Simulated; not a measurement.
Ag: the change of energy less free atoms and pressure with volume per atom

All results are calculated. Periodic Kohn-Sham DFT of a crystal at fixed atoms; pressure and stress are positive in compression; the energy is the free energy less that of spherical unpolarised free atoms; site moments are those in the method's own spheres, positive along +z.

Cell of the first row (space group P6_3/mmc, No. 194):
```
CELL_PARAMETERS angstrom
2.87070 0.00000 0.00000
-1.43530 2.48610 0.00000
0.00000 0.00000 4.69300
ATOMIC_POSITIONS crystal
Ag 0.33333 0.66667 0.25000
Ag 0.66667 0.33333 0.75000
```

Settings of every row: method all-electron LAPW; functional PBE; relativity scalar; k mesh 14x14x8; filling fermi-dirac; smearing width 0.05 eV; basis error target 0.25 meV/atom; nucleus gaussian.

Atom start moment: 0 on all atoms.

```csv
row,volume per atom (Å³),energy less free atoms (eV/atom),pressure (GPa)
1,16.747,-2.6883,7.288
2,17.272,-2.7059,3.572
3,17.806,-2.7124,0.47
4,18.34,?,?
5,18.875,-2.6992,-4.135
```

Question: what energy less free atoms and pressure should row 4 give?

Worked fit of energy less free atoms. Take u = (V_r/V)^(2/3) − 1 with V_r = 17.539 Å³ an atom, which is twice the finite (Eulerian) strain; such expansions in the strain, on which the Birch-Murnaghan equation of state is built, carry the rest volume and the bulk modulus. The shown rows have u = 0.03128, 0.01028, -0.01002, -0.04776. Least squares give energy less free atoms = −2.7104 + 0.3327 × u + 11.886 × u² eV/atom; a straight line predicts inner rows, each left out in turn, worse (root mean square 0.012 against 0.00036 eV/atom). The rows lie off it by 0.0001, -0.0002, 0.0001, 0.0000. The withheld row has u = -0.02933, so the fit gives −2.7104 + 0.3327 × (-0.02933) + 11.886 × (-0.02933)² = -2.7099 eV/atom.

The calculation gave -2.7096 eV/atom. The fit lies 0.0003 eV/atom (1.2 % of the column's range) below it; its largest miss of a shown row is 0.0002 eV/atom.

Worked fit of pressure. Take u = (V_r/V)^(2/3) − 1 with V_r = 17.539 Å³ an atom, which is twice the finite (Eulerian) strain; such expansions in the strain, on which the Birch-Murnaghan equation of state is built, carry the rest volume and the bulk modulus. The shown rows have u = 0.03128, 0.01028, -0.01002, -0.04776. Least squares give pressure = 1.9455 + 153.509 × u + 549.08 × u² GPa; a straight line predicts inner rows, each left out in turn, worse (root mean square 0.54 against 0.019 GPa). The rows lie off it by 0.003, -0.010, 0.008, -0.001 (root mean square 0.0066 GPa). The pressure vanishes at u = -0.0133, or V = 17.89 Å³ an atom, and there the bulk modulus at fixed shape and fractions is B = −V dP/dV = (2/3)(1 + u) dP/du = 91.4 GPa. Letting shape and atoms relax would as a rule lower it, by much in layered, chain or molecular crystals. The withheld row has u = -0.02933, so the fit gives 1.9455 + 153.509 × (-0.02933) + 549.08 × (-0.02933)² = -2.085 GPa.

The calculation gave -2.067 GPa. The fit lies 0.018 GPa (0.16 % of the column's range) below it; its largest miss of a shown row is 0.010 GPa.

Run times: 5 timed runs behind this (inputs of 2 atoms) took 24 to 38 s of wall time each (median 35 s), on one thread of AMD EPYC 7B13 (Zen 3). Launch command: `dft run input.yaml --threads 1 --pin off --max-ram 2048MiB --backend cpu --events-out ev --progress --plain --runs-dir out`. The hosts were shared, so the times are rough. The program was a development build.
